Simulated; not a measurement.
**BiSe: the effect of strain xy**

Crystal: BiSe.

```
CELL_PARAMETERS angstrom
0.00000 2.99500 2.99500
2.99500 0.00000 2.99500
2.99500 2.99500 0.00000
ATOMIC_POSITIONS crystal
Bi 0.00000 0.00000 0.00000
Se 0.50000 0.50000 0.50000
```

Measurements of this composition are mostly on another form, of space group No. 164.

The cell isn't the ideal one: strain_xy = 0.

Alike in all runs:

| Quantity | Value |
| --- | --- |
| Program | unnamed code |
| Task | single point |
| Functional | PBE |
| Potentials or basis | all-electron LAPW, scalar-relativistic |
| Cutoff | 198 eV (chosen from the basis error) |
| Basis error allowed | 0.001 eV/atom |
| k mesh | 8 × 8 × 8 |
| Occupations | fermi-dirac, width 0.05 eV |
| Spin | no spin polarisation |

Q: One run gave: pressure 5.9 GPa. Which strain xy did it use?
A. 0.02
B. 0
C. 0.04

A: B.

```csv
strain xy,pressure (GPa)
0,5.9
0.02,2.9
0.04,0.6
```

Cost: 3 timed runs behind this (PBE single point; inputs of 2 atoms) needed 8.1 to 17 s of wall time each, on one thread of Arm Neoverse V2. The hosts were shared, and the program was a development build.
